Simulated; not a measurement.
Input and output of a zone-centre phonon calculation by perturbation theory on Al2O3 from a database structure (a plane-wave code, PBEsol). The geometry is the PBEsol minimum.

```yaml
crystal:
  lattice:
    - [4.6679090084, 0.0, 0.0]
    - [0.0, 9.6606554414, 0.0]
    - [0.0, 0.0, 3.0027672103]
  atoms:
    - { symbol: Al, position: [0.4260176803, 0.3300357616, 0.5] }
    - { symbol: Al, position: [0.5739823197, 0.6699642384, 0.5] }
    - { symbol: Al, position: [-0.0739823197, 0.1699642384, 0.0] }
    - { symbol: Al, position: [1.0739823197, 0.8300357616, 0.0] }
    - { symbol: O, position: [0.7471191812, 0.2257072867, 0.5] }
    - { symbol: O, position: [0.0, 0.0, 0.0] }
    - { symbol: O, position: [0.7528808188, 0.7257072867, 0.0] }
    - { symbol: O, position: [0.2471191812, 0.2742927133, 0.0] }
    - { symbol: O, position: [0.2528808188, 0.7742927133, 0.5] }
    - { symbol: O, position: [0.5, 0.5, 0.5] }
kpoints:
  mp_grid: { grid: [4, 2, 6] }
hamiltonian:
  xc: pbesol
scf:
  occupations: { method: fixed }
phonons:
  method: dfpt
  dielectric: true
  qpoints: [[0, 0, 0]]
  rigid_motions: translations
```

In the abridged output below, numbers in square brackets stand for lines, or ends of lines, that were taken out.
```
Pseudopotential: Al, paw, valence charge 3, recommended cutoff 420 eV (normal)
Pseudopotential: O, paw, valence charge 6, recommended cutoff 420 eV (normal)
Functional definition: PBEsol
Crystal: 10 atoms, lattice volume = 135.410 Å³
Basis set: ecut = 420 eV, 2625 PW (Γ)
Bands: 34, of which v1, the nominal top of the filled ones, is band 24 counted from 1 (23 counted from 0)
[1]
preconditioner: auto → Resta (q_TF=auto, 2.295 Å⁻¹)  ε∞=3.1  [insulator: Δε(μ)=3.297 eV  ℏωp=22.1 eV]
SCF converged after 9 iterations
Free energy (F): -5477.178976 eV
Fermi energy:    3.021108 eV
--- Phonons (Γ-DFPT): 9 representative perturbations + reference, on 28 of 48 k-points ---
[2]
  ε∞ (high-frequency dielectric tensor):
        2.483077     0.000000     0.000000
        0.000000     2.563177     0.000000
        0.000000     0.000000     2.662880
  ε⁰ (static dielectric tensor: ions relaxed, cell fixed):
        5.521436     0.000000     0.000000
        0.000000     4.348307     0.000000
        0.000000     0.000000    13.032365
  ε⁰ − ε∞ (ionic part):
        3.038359     0.000000     0.000000
        0.000000     1.785130     0.000000
        0.000000     0.000000    10.369485
  Born effective charges Z* (e; rows j = field, columns β = displacement):
    site 0:
[3]
    site 1:
[4]
    site 2:
[5]
    site 3:
[6]
    site 4:
[7]
    site 5:
[8]
    site 6:
[9]
    site 7:
[10]
    site 8:
[11]
    site 9:
[12]
  ε∞ is read to err by 1.1e-2, Z* by 1.3e-2 e
  optical modes at Γ without the LO–TO term, one row a degenerate level:
      ω (cm⁻¹)  modes    IR ((D/Å)²/amu)
[13]
  optical modes at Γ + LO–TO along q̂ = [1.0000, 0.0000, 0.0000]:
      ω (cm⁻¹)  modes    IR ((D/Å)²/amu)
[14]
  optical modes at Γ + LO–TO along q̂ = [0.0000, 1.0000, 0.0000]:
      ω (cm⁻¹)  modes    IR ((D/Å)²/amu)
[15]
  optical modes at Γ + LO–TO along q̂ = [0.0000, 0.0000, 1.0000]:
      ω (cm⁻¹)  modes    IR ((D/Å)²/amu)
[16]
```

**Question.** Fill in the blanks. They hold the Born charges, the frequencies, the symmetry found.

**Answer.**
```
[1]
Symmetry: 8 space group operations
[2]
  Γ frequencies (cm⁻¹): 0.00 0.00 0.00 54.12 59.58 88.83 94.25 118.52 202.02 251.96 251.98 298.07 304.93 325.52 372.03 400.60 524.08 527.62 577.41 641.75 661.85 661.96 679.17 680.28 691.90 712.20 750.33 863.36 1066.25 1160.43
[3]
         2.44468   -0.04757    0.00000
         0.06351    2.68638    0.00000
         0.00000    0.00000    2.72627
[4]
         2.44468   -0.04757    0.00000
         0.06351    2.68638    0.00000
         0.00000    0.00000    2.72627
[5]
         2.44468    0.04757    0.00000
        -0.06351    2.68638    0.00000
         0.00000    0.00000    2.72627
[6]
         2.44468    0.04757    0.00000
        -0.06351    2.68638    0.00000
         0.00000    0.00000    2.72627
[7]
        -1.87928    0.50091    0.00000
         0.49839   -1.41403    0.00000
         0.00000    0.00000   -2.00765
[8]
        -1.13081    0.16844    0.00000
         0.25618   -2.54471    0.00000
         0.00000    0.00000   -1.43722
[9]
        -1.87928   -0.50091    0.00000
        -0.49839   -1.41403    0.00000
         0.00000    0.00000   -2.00765
[10]
        -1.87928   -0.50091    0.00000
        -0.49839   -1.41403    0.00000
         0.00000    0.00000   -2.00765
[11]
        -1.87928    0.50091    0.00000
         0.49839   -1.41403    0.00000
         0.00000    0.00000   -2.00765
[12]
        -1.13081   -0.16844    0.00000
        -0.25618   -2.54471    0.00000
         0.00000    0.00000   -1.43722
[13]
         54.12      1             0.0000
         59.58      1             0.0000
         88.83      1             0.0000
         94.25      1             0.2111
        118.52      1             7.7452
        202.02      1             0.2706
        251.96      1             0.0000
        251.98      1             0.0000
        298.07      1             0.0000
        304.93      1             4.8087
        325.52      1             0.0000
        372.03      1             6.4510
        400.60      1             7.6255
        524.08      1             1.2119
        527.62      1             0.0000
        577.41      1             0.0000
        641.75      1             0.0000
        661.85      1             0.0000
        661.96      1            46.8822
        679.17      1             0.0000
        680.28      1             0.0000
        691.90      1            33.5350
        712.20      1             0.0000
        750.33      1            14.5724
        863.36      1             0.0000
       1066.25      1            32.8468
       1160.43      1             1.0309
[14]
         54.12      1             0.0000
         59.58      1             0.0000
         88.83      1             0.0000
         97.51      1             0.0459
        118.52      1             7.7452
        202.02      1             0.2706
        251.96      1             0.0000
        251.98      1             0.0000
        298.07      1             0.0000
        322.60      1             0.5541
        325.52      1             0.0000
        400.60      1             7.6255
        412.43      1             3.2743
        524.08      1             1.2119
        527.62      1             0.0000
        577.41      1             0.0000
        641.75      1             0.0000
        661.85      1             0.0000
        661.96      1            46.8822
        679.17      1             0.0000
        680.28      1             0.0000
        712.20      1             0.0000
        750.33      1            14.5724
        847.34      1            40.0600
        863.36      1             0.0000
       1066.25      1            32.8468
       1164.46      1             2.1022
[15]
         54.12      1             0.0000
         59.58      1             0.0000
         88.83      1             0.0000
         94.25      1             0.2111
        118.52      1             7.7452
        204.31      1             0.0850
        251.96      1             0.0000
        251.98      1             0.0000
        298.07      1             0.0000
        304.93      1             4.8087
        325.52      1             0.0000
        372.03      1             6.4510
        437.11      1             3.1227
        527.62      1             0.0000
        530.18      1             0.8809
        577.41      1             0.0000
        641.75      1             0.0000
        661.85      1             0.0000
        661.96      1            46.8822
        679.17      1             0.0000
        680.28      1             0.0000
        691.90      1            33.5350
        712.20      1             0.0000
        795.66      1             8.4299
        863.36      1             0.0000
       1160.43      1             1.0309
       1173.13      1            44.0087
[16]
         54.12      1             0.0000
         59.58      1             0.0000
         88.83      1             0.0000
         94.25      1             0.2111
        202.02      1             0.2706
        202.55      1             2.6127
        251.96      1             0.0000
        251.98      1             0.0000
        298.07      1             0.0000
        304.93      1             4.8087
        325.52      1             0.0000
        372.03      1             6.4510
        400.60      1             7.6255
        524.08      1             1.2119
        527.62      1             0.0000
        577.41      1             0.0000
        641.75      1             0.0000
        661.85      1             0.0000
        679.17      1             0.0000
        680.28      1             0.0000
        691.90      1            33.5350
        712.20      1             0.0000
        750.33      1            14.5724
        856.94      1            52.0147
        863.36      1             0.0000
       1066.25      1            32.8468
       1160.43      1             1.0309
```

Command: `dft run input.yaml --threads 4 --pin off --max-ram 6451MiB --backend cpu --events-out ev --progress --plain --runs-dir out`. It took 66 s on 4 threads of Arm Neoverse V2, with other jobs on the host; peak host memory 0.86 GiB.

Calculated for a static, non-magnetic cell.
